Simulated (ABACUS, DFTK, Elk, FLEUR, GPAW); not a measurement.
Fitting the PBEsol energy curve of HfC

```cif
data_structure
_symmetry_space_group_name_H-M 'P 1'
_symmetry_Int_Tables_number 1
_cell_length_a 3.2880
_cell_length_b 3.2880
_cell_length_c 3.2880
_cell_angle_alpha 60.000
_cell_angle_beta 60.000
_cell_angle_gamma 60.000
_cell_volume 25.14
loop_
_atom_site_label
_atom_site_type_symbol
_atom_site_fract_x
_atom_site_fract_y
_atom_site_fract_z
_atom_site_occupancy
Hf1 Hf 0.50000 0.50000 0.50000 1
C1 C 0.00000 0.00000 0.00000 1
```

The cell was scaled at fixed shape and fractions and run with DFTK, PseudoDojo SR PBEsol 0.4.1 standard (PBEsol), cutoff 1116 eV; PBEsol, k mesh 10 × 10 × 10 on the cell of 2 atoms, fermi-dirac occupations of 0.05 eV, no spin polarisation, no spin-orbit coupling. Energies are those that the program minimises, any entropy of the smearing included. For a metal such a mesh isn't converged to the digits shown.

```csv
V (Å³/atom),energy over the lowest row (meV/atom)
11.8140,12.48
12.0654,1.88
12.3167,0.00
12.5681,5.99
12.8194,?
13.0708,38.59
13.3222,63.87
```

Task: Fit the third-order Birch-Murnaghan form, give V0, B0 and B′, and predict the energy left open.

Result: With y = (V0/V)^(2/3), E = E0 + (9 V0 B0/16) [(y - 1)³ B′ + (y - 1)² (6 - 4y)]. Least squares through the rows shown give V0 = 12.2476 Å³/atom, E0 = -0.30 meV, B0 = 251.2 GPa (1 eV/Å³ = 160.218 GPa) and B′ = 4.03, with a largest miss of 0.01 meV. At V = 12.8194 the form with these constants gives 19.08 meV; the run gave 19.08 meV an atom. Other set-ups at this level, from all their volumes (Å³/atom, GPa): ABACUS, PseudoDojo NC SR 0.4.1 PBEsol standard, plane waves: V0 12.247, B0 251.3; Elk, all-electron APW+lo, large basis: V0 12.227, B0 248; FLEUR, all-electron, FLAPW: V0 12.228, B0 247.7; GPAW, PAW data sets generated for this functional: V0 12.306, B0 253.4.

Wall times with 2 atoms in the input, where recorded: PBEsol equation of state in GPAW, 2.5 min on one thread. Each time covers all that its run computed. The hosts were shared with other jobs, which can slow a run.
